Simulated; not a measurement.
# NdNiO2 (P4/mmm): band structure with BPBE

Aim: the band structure of NdNiO2 with BPBE.

All numbers are computed with an electronic-structure code; they aren't measurements. Logs are shortened: lines on timing, memory, paths and dates and some standing lists are left out, and cuts for length are marked.

**1. The structure**

The structure is tetragonal, space group P4/mmm (No. 123). Conventional cell: a = 3.921 Å, b = 3.921 Å, c = 3.281 Å, α = 90.00°, β = 90.00°, γ = 90.00°. Around Nd (site symmetry 4/mmm) lie 8 O at 2.56 Å. Around Ni (site symmetry 4/mmm) lie 4 O at 1.96 Å. Around O (site symmetry mmm) lie 2 Ni at 1.96 Å.

**2. Band structure, BPBE, collinear spin, ferromagnetic start**

Input file input.yaml:

```yaml
crystal:
  lattice:
    - [3.9208, 0.0, 0.0]
    - [0.0, 3.9208, 0.0]
    - [0.0, 0.0, 3.281]
  atoms:
    - { symbol: Nd, position: [0.5, 0.5, 0.5], spin: 3.0 }
    - { symbol: Ni, position: [0.0, 0.0, 0.0], spin: 1.0 }
    - { symbol: O, position: [0.0, 0.5, 0.0] }
    - { symbol: O, position: [0.5, 0.0, 0.0] }
hamiltonian:
  xc: { exchange: b88, correlation: pbe }
  pseudopotentials: { kind: paw }
magnetization:
  spin_polarized: true
kpoints:
  mp_grid: { grid: [7, 7, 8] }
  band_path:
    path:
      - [[0.0, 0.0, 0.0], [0.0, 0.5, 0.0], [0.5, 0.5, 0.0], [0.0, 0.0, 0.0], [0.0, 0.0, 0.5], [0.0, 0.5, 0.5], [0.5, 0.5, 0.5], [0.0, 0.0, 0.5]]
      - [[0.0, 0.5, 0.0], [0.0, 0.5, 0.5]]
      - [[0.5, 0.5, 0.0], [0.5, 0.5, 0.5]]
    npoints: 14
scf:
  occupations: { method: fermi_dirac, width: 0.05 }
  n_extra_bands: 10
output:
  forces: true
  stress: true
  eigenvalues: true
  fatbands: false
```

Potentials or basis: built-in PAW.

Launch:

```
$ dft run input.yaml --threads 2 --pin off --max-ram 5120MiB --backend cpu --events-out ev --progress --plain --runs-dir out
```

Log:

```text
Warning: where an SCF of this run starts from atoms to list the orders of its open shells, Nd (site 0, from 0) starts with 3.13 μB on its 4f shell, in the place of the 3.00 μB that the deck gives it: an open f shell starts with all that it can hold by Hund's first rule. To start from spheres of the given moment, type scf.initial_density.shell_occupations: []
Warning: RAYON_NUM_THREADS=2 ignored (pool sized by the plan → 2); use --threads N
scf.n_extra_bands = 10 over 22 filled bands (N_el = 44.0): the run solves 32 bands
Engine: dft, x86_64-unknown-linux-gnu
Pseudopotentials: kind: paw
Pseudopotential: Nd, paw, valence charge 14, recommended cutoff 420 eV (normal), Nd.paw
Pseudopotential: Ni, paw, valence charge 18, recommended cutoff 420 eV (normal), Ni.paw
Pseudopotential: O, paw, valence charge 6, recommended cutoff 420 eV (normal), O.paw
Functional definition: unnamed
  exchange = b88_x
  correlation = pbe_c
Crystal: 4 atoms, lattice volume = 50.438 Å³
Basis set: ecut = 420 eV, 1027 PW (Γ), exchange–correlation on 54×54×48 points (8 copies of the dense FFT grid, shifted against one another)
Bands: 32, of which v1, the nominal top of the filled ones, is band 22 counted from 1 (21 counted from 0)
Symmetry: 16 space group operations
Space group: P4/mmm (ITA 123), of the structure as read, at distance tolerance 3.7e-5 Å
Magnetic group: BNS 123.339 (UNI 999), of the structure as read, at distance tolerance 3.7e-5 Å
k-points: 50 of 392
Non-local potential: Nd, projectors of the file, l = 0: 3, l = 1: 2, l = 2: 2, l = 3: 3
Non-local potential: Ni, projectors of the file, l = 0: 3, l = 1: 2, l = 2: 3, l = 3: 1
Non-local potential: O, projectors of the file, l = 0: 2, l = 1: 2, l = 2: 1
PAW form: soft (Blöchl's): semilocal exchange-correlation on the pseudo side does not see the compensation charge
PAW frozen core: Nd, regenerated for the run's functional, and the local potential with it (the file was generated under x = pbe(κ = 0.804, μ = 0.2195149727645171), c = pbe(β = 0.06672455060314922))
PAW frozen core: Ni, regenerated for the run's functional, and the local potential with it (the file was generated under x = pbe(κ = 0.804, μ = 0.2195149727645171), c = pbe(β = 0.06672455060314922))
PAW frozen core: O, regenerated for the run's functional, and the local potential with it (the file was generated under x = pbe(κ = 0.804, μ = 0.2195149727645171), c = pbe(β = 0.06672455060314922))
PAW one-centre angular grid: Nd, 590 points (default); XC on 64 Gauss nodes
PAW one-centre angular grid: Ni, 590 points (default); XC on 64 Gauss nodes
PAW one-centre angular grid: O, 110 points (default); XC on 64 Gauss nodes
Initial density: superposition of atomic densities (chi_scale 0.1, normalization cell, long waves kept (reshape's long-wave potential 0.00 eV rms))
Starting moments: Σ|m| = 4 μB on 2 of 4 sites
Initial wavefunctions: pseudopotential atomic-orbital guess
Functional: x = b88, c = pbe(β = 0.06672455060314922)
SCF iter   1: F=—  HF=-14352.827000 eV  |F-HF|=—  |Δ(HF+E_count)|=         —  Δρ=1.54e-1 (↑8.47e-2 ↓1.54e-1)  dr2=1.73e1  dr2_m=2.06e0  M=3.153 μB ∫|m|=3.466 μB  β_m=0.30  ethr=3.10e-3  ⟨swp⟩=5.4  Hψ=11237  notcnv=0  defer=8
Mixer restart at iter 1: flushing history
preconditioner: auto → Kerker (q_TF=auto, 2.667 Å⁻¹)  [metal: Δε(μ)=0.004 eV  Ē_g=9.202 eV  σ=0.050 eV  W_gap=0.02  n_scr=18 (ndim 8)  ℏωp=30.5 eV  f_vac=0.000  D(μ)=5.31/eV (n_scr^D=72)]
spin=Collinear: Kerker preconditioning applied to the charge; magnetization (m = ρ↑ − ρ↓) channel mixes plain (no charge-response kernel on spin).
SCF iter   2: F=—  HF=-14349.673770 eV  |F-HF|=—  |Δ(HF+E_count)|=    3.15e0  Δρ=7.74e-2 (↑4.90e-2 ↓7.74e-2)  dr2=2.44e0  dr2_m=1.40e0  M=3.048 μB ∫|m|=3.346 μB  β_m=0.40  ethr=3.10e-3  ⟨swp⟩=3.5  Hψ=7804  notcnv=0  defer=121
SCF iter   3: F=—  HF=-14346.511419 eV  |F-HF|=—  |Δ(HF+E_count)|=    3.16e0  Δρ=3.84e-2 (↑3.44e-2 ↓3.84e-2)  dr2=4.12e-1  dr2_m=5.17e-1  M=2.967 μB ∫|m|=3.382 μB  β_m=0.60  ethr=3.10e-3  ⟨swp⟩=2.2  Hψ=5173  notcnv=0  defer=200
SCF iter   4: F=—  HF=-14344.918746 eV  |F-HF|=—  |Δ(HF+E_count)|=    1.59e0  Δρ=9.79e-3 (↑9.79e-3 ↓5.27e-3)  dr2=6.71e-2  dr2_m=3.51e-3  M=2.954 μB ∫|m|=3.525 μB  β_m=0.64  ethr=9.37e-4  ⟨swp⟩=2.4  Hψ=6490  notcnv=0  defer=189
SCF iter   5: F=—  HF=-14345.048370 eV  |F-HF|=—  |Δ(HF+E_count)|=   1.30e-1  Δρ=8.91e-3 (↑8.91e-3 ↓4.54e-3)  dr2=7.31e-2  dr2_m=3.11e-3  M=2.959 μB ∫|m|=3.572 μB  β_m=0.82  ethr=1.52e-4  ⟨swp⟩=2.7  Hψ=5692  notcnv=0  defer=180
SCF iter   6: F=—  HF=-14345.409240 eV  |F-HF|=—  |Δ(HF+E_count)|=   3.61e-1  Δρ=7.38e-3 (↑7.38e-3 ↓2.48e-3)  dr2=6.49e-2  dr2_m=3.82e-3  M=2.967 μB ∫|m|=3.644 μB  β_m=0.91  ethr=1.52e-4  ⟨swp⟩=2.6  Hψ=6076  notcnv=0  defer=178
SCF iter   7: F=—  HF=-14345.591080 eV  |F-HF|=—  |Δ(HF+E_count)|=   1.82e-1  Δρ=6.03e-3 (↑6.03e-3 ↓3.08e-3)  dr2=3.32e-2  dr2_m=6.15e-3  M=2.926 μB ∫|m|=3.726 μB  β_m=0.72  ethr=1.48e-4  ⟨swp⟩=2.8  Hψ=5897  notcnv=0  defer=154
SCF iter   8: F=—  HF=-14345.701309 eV  |F-HF|=—  |Δ(HF+E_count)|=   1.10e-1  Δρ=1.23e-2 (↑1.23e-2 ↓5.18e-3)  dr2=3.15e-2  dr2_m=3.33e-2  M=2.765 μB ∫|m|=3.937 μB  β_m=0.77  ethr=7.55e-5  ⟨swp⟩=2.7  Hψ=6292  notcnv=0  defer=153
[... 100 lines left out ...]
SCF iter  53: F=—  HF=-14346.072238 eV  |F-HF|=—  |Δ(HF+E_count)|=   9.07e-8  Δρ=9.39e-6 (↑9.39e-6 ↓6.22e-6)  dr2=8.82e-8  dr2_m=2.24e-9  M=2.649 μB ∫|m|=3.899 μB  β_m=0.94  ethr=4.10e-11  ⟨swp⟩=2.2  Hψ=12886  notcnv=0  defer=336
SCF iter  54: F=-14346.072238 eV  HF=-14346.072238 eV  |F-HF|=1.61e-8  |Δ(HF+E_count)|=   5.40e-9  Δρ=3.71e-6 (↑3.71e-6 ↓1.98e-6)  dr2=1.45e-8  dr2_m=5.53e-10  M=2.649 μB ∫|m|=3.899 μB  ethr=4.10e-11  ⟨swp⟩=5.3  Hψ=28935  notcnv=0
SCF 2 converged in 54 iterations: F = -14346.072238 eV  dr2 = 1.45e-8
Symmetry: 2 space group operations
k-points: 197 of 392
Initial density: read from a saved state, or passed on in memory by an earlier SCF of this step, an earlier step, the calling program or the single point that the run made first
Starting moments: Σ|m| = 4 μB on 2 of 4 sites; this step starts from the density that it was given
iter 1 solved again at ethr=2.27e-10 eV; its pass at ethr=2.27e-6 eV (dr2=6.36e-7 eV) is discarded
SCF iter   1: F=—  HF=-14346.072238 eV  |F-HF|=—  |Δ(HF+E_count)|=         —  Δρ=3.72e-6 (↑3.72e-6 ↓1.99e-6)  dr2=1.45e-8  dr2_m=5.55e-10  M=2.649 μB ∫|m|=3.899 μB  ethr=2.27e-10  ⟨swp⟩=2.1  Hψ=115995  notcnv=0
preconditioner: auto → Kerker (q_TF=auto, 2.667 Å⁻¹)  [metal: Δε(μ)=0.026 eV  Ē_g=10.146 eV  σ=0.050 eV  W_gap=0.13  n_scr=18 (ndim 8)  ℏωp=30.5 eV  f_vac=0.000  D(μ)=2.79/eV (n_scr^D=26)]
spin=Collinear: Kerker preconditioning applied to the charge; magnetization (m = ρ↑ − ρ↓) channel mixes plain (no charge-response kernel on spin).
SCF iter   2: F=—  HF=-14346.071946 eV  |F-HF|=—  |Δ(HF+E_count)|=   2.92e-4  Δρ=3.00e-4 (↑3.00e-4 ↓1.80e-4)  dr2=6.31e-5  dr2_m=4.84e-6  M=2.649 μB ∫|m|=3.897 μB  ethr=2.27e-6  ⟨swp⟩=1.0  Hψ=51995  notcnv=0
SCF iter   3: F=—  HF=-14346.072238 eV  |F-HF|=—  |Δ(HF+E_count)|=   2.91e-4  Δρ=5.78e-5 (↑5.78e-5 ↓1.96e-5)  dr2=1.82e-6  dr2_m=2.60e-7  M=2.650 μB ∫|m|=3.899 μB  ethr=2.50e-7  ⟨swp⟩=1.0  Hψ=26792  notcnv=0
SCF iter   4: F=—  HF=-14346.072238 eV  |F-HF|=—  |Δ(HF+E_count)|=   6.98e-7  Δρ=1.70e-5 (↑1.70e-5 ↓3.58e-6)  dr2=2.18e-7  dr2_m=2.40e-8  M=2.649 μB ∫|m|=3.899 μB  ethr=7.50e-9  ⟨swp⟩=1.0  Hψ=26792  notcnv=0
SCF iter   5: F=-14346.072238 eV  HF=-14346.072238 eV  |F-HF|=3.60e-9  |Δ(HF+E_count)|=   9.68e-9  Δρ=2.27e-6 (↑2.27e-6 ↓6.22e-7)  dr2=3.66e-9  dr2_m=3.96e-10  M=2.649 μB ∫|m|=3.899 μB  ethr=2.27e-10  ⟨swp⟩=1.0  Hψ=26792  notcnv=0
an SCF along what the orbitals of the run's state read of its open shells (or to have them read: on a GPU, or by another smearing), with 14 of the crystal's symmetry operations given up (197 k-points in place of 50), reached no lower state that the run goes on to. This is no proof of a minimum
NSCF: frozen V_eff on 129 k-points
SCF converged after 54 iterations
Magnetization: 2.6494 μB (23.3247 up, 20.6753 down)
Absolute magnetization: 3.8987 μB (∫|ρ↑−ρ↓|, with the PAW one-centre terms)
Spin contamination: 0.5103 ħ² per cell (⟨S²⟩ above its minimum at these occupations)
Per-site moments (μB) at R_I (Å): [(3.0725022656614156, 1.0544526689302192), (-0.48292618906699475, 0.808665), (-0.057727962584941166, 0.808665), (-0.05772796258494074, 0.808665)]
Free energy (F): -14346.072238 eV
Harris-Foulkes:  -14346.072238 eV  (|F-HF|=1.61e-8)
Internal energy: -14346.048107 eV  (E = F + TS)
E sigma→0 (E₀):  -14346.060173 eV
Entropy (-TS):   -0.024131 eV (-6.033 meV/atom)
Fermi energy:    14.902895 eV
--- Per-component energies (eV) ---
  E_band       = -267.087467
  E_kinetic    = 992.448428
  E_local      = -5466.537434  (includes V_loc(G=0)·N_el)
  E_nonlocal   = 788.672317
  E_hartree    = 2296.977481
  E_xc         = -458.602932
  E_vxc        = -542.004617  (∫ρ·V_xc dr)
  E_paw        = -7789.405071  (= ΣΔE_a)
  E_vpaw       = -633.633905  (= ΣTr[D̂ρ^β])
  E_aug_tail   = 0.005415  (compensation charges beyond the density's cutoff)
  E_ewald      = -4709.567958
  E_core_change = -0.038352  (= ΣΔE_core)
  E_smearing   = -0.024131  (= −TS)
  E_closure    = 0.000000  (closes the sum)
  Σ components = -14346.072238   (vs F -14346.072238, Δ=0.00e0)
--- Forces (eV/Å), atoms counted from 1 ---
  atom   1  Nd     0.00000000     0.00000000     0.00000000
  atom   2  Ni    -0.00000000    -0.00000000     0.00000000
  atom   3  O      0.00000000     0.00000000    -0.00000000
  atom   4  O      0.00000000     0.00000000    -0.00000000
  max |Σ_I F_I| component: 4.89e-29 eV/Å
--- Stress (GPa, compression-positive) ---
       -2.011017      -0.374631      -0.174012
       -0.374631      -2.011017      -0.174012
       -0.173994      -0.173994       0.797592
  P = ⅓ Tr σ = -1.0748 GPa (-10.748 kbar)
--- Band table (eV; the first three rows and the last of 232) ---
  k-point 0 ↑: bands = ["-87.9593", "-48.5124", "-48.5086", "-48.2533", "-22.5761", "-4.7690", "-3.8759", "-3.7240", "-3.7193", "-3.1948", "9.3715", "9.3740", "11.0199", "11.2306", "11.5341", "11.5531", "11.9693", "12.7435", "13.4403", "13.4447", "14.2829", "14.3690", "14.3935", "14.5295", "14.9518", "15.1958", "15.4612", "15.5460", "15.7067", "16.9028", "17.7794", "19.0582"]
  k-point 1 ↑: bands = ["-87.9593", "-48.5124", "-48.5086", "-48.2538", "-22.5509", "-5.1424", "-3.8486", "-3.6822", "-3.6772", "-2.9343", "9.2458", "9.2491", "10.4191", "10.9150", "11.4325", "11.4442", "12.4980", "12.7550", "13.4080", "13.4158", "14.2772", "14.3649", "14.3995", "14.4271", "15.0184", "15.3510", "15.4199", "15.5818", "15.7287", "17.3542", "18.3745", "19.0932"]
  k-point 2 ↑: bands = ["-87.9593", "-48.5123", "-48.5085", "-48.2552", "-22.4895", "-5.8134", "-3.7815", "-3.5788", "-3.5733", "-2.5172", "8.8919", "8.8954", "9.5261", "10.2520", "11.2976", "11.2996", "12.7806", "13.2650", "13.2985", "13.3176", "14.2532", "14.3499", "14.3603", "14.4084", "15.0299", "15.3542", "15.3563", "15.4409", "16.4682", "18.7871", "19.1830", "19.5716"]
  k-point 115 ↓: bands = ["-88.5838", "-49.2632", "-49.2577", "-48.5771", "-20.9385", "-4.5341", "-4.1936", "-3.4047", "-2.7797", "-2.7671", "7.3841", "8.7737", "9.8026", "10.2194", "10.2607", "11.5501", "13.6098", "13.8763", "13.9316", "14.1903", "14.5029", "16.3294", "16.5080", "16.6602", "16.7449", "16.9958", "17.1767", "17.4044", "17.4239", "19.0843", "19.1901", "21.1045"]
```

It took 3.1 min on 2 threads of Intel Xeon Platinum 8488C (Sapphire Rapids), shared host; peak memory 1.9 GiB.

What came out:

| Quantity | Value |
| --- | --- |
| Free energy | -14346.0722 eV |
| Pressure | -1.1 GPa |
| Band gap on the k mesh | none (metal or under the smearing width) |
| Net moment | 2.65 μB per cell |
| Absolute moment | 3.90 μB per cell |
| Site moments | Nd +3.07; Ni -0.48; O -0.06 μB |

Levels at the corners of the path, in eV from the Fermi level:
Spin up:
| point | band 21 | band 22 | band 23 | band 24 | band 25 | band 26 |
| --- | --- | --- | --- | --- | --- | --- |
| Γ | -0.62 | -0.53 | -0.51 | -0.37 | 0.05 | 0.29 |
| X | -0.60 | -0.54 | -0.49 | -0.03 | 0.21 | 0.56 |
| M | -0.69 | -0.53 | -0.53 | 0.11 | 0.20 | 0.35 |
| Γ | -0.62 | -0.53 | -0.51 | -0.37 | 0.05 | 0.29 |
| Z | -0.68 | -0.55 | -0.55 | -0.49 | 0.13 | 0.40 |
| R | -0.75 | -0.65 | -0.58 | 0.09 | 0.20 | 0.42 |
| A | -0.71 | -0.45 | -0.30 | -0.28 | 0.18 | 0.46 |
| Z | -0.68 | -0.55 | -0.55 | -0.49 | 0.13 | 0.40 |
| X | -0.60 | -0.54 | -0.49 | -0.03 | 0.21 | 0.56 |
| R | -0.75 | -0.65 | -0.58 | 0.09 | 0.20 | 0.42 |
| M | -0.69 | -0.53 | -0.53 | 0.11 | 0.20 | 0.35 |
| A | -0.71 | -0.45 | -0.30 | -0.28 | 0.18 | 0.46 |
Spin down:
```tsv
point	band 19	band 20	band 21	band 22	band 23	band 24
Γ	-1.80	-1.79	-1.74	0.21	1.78	1.81
X	-1.16	-0.93	-0.84	1.51	1.63	1.76
M	-0.86	-0.85	1.44	1.54	1.58	1.70
Γ	-1.80	-1.79	-1.74	0.21	1.78	1.81
Z	-2.05	-1.72	-1.25	1.56	1.69	1.71
R	-1.22	-1.07	-0.35	1.16	1.59	1.73
A	-0.95	-0.87	-0.66	1.61	1.61	1.75
Z	-2.05	-1.72	-1.25	1.56	1.69	1.71
X	-1.16	-0.93	-0.84	1.51	1.63	1.76
R	-1.22	-1.07	-0.35	1.16	1.59	1.73
M	-0.86	-0.85	1.44	1.54	1.58	1.70
A	-0.95	-0.87	-0.66	1.61	1.61	1.75
```

Caveat: the magnetic or orbital state may not be the lowest; the pressure holds a Pulay correction of +0.5 GPa for the finite cutoff; spin-orbit coupling is left out, which moves the levels of the heavy elements; a cell with one magnetic atom can't hold antiferromagnetic order, which such compounds often take; without U or exact exchange the f levels are misplaced, which can close gaps and shift moments and volumes; the PAW data sets come from PBE, with cores solved anew for the run's functional, which leaves a small shift of forces and pressure; the starting moments weren't kept.
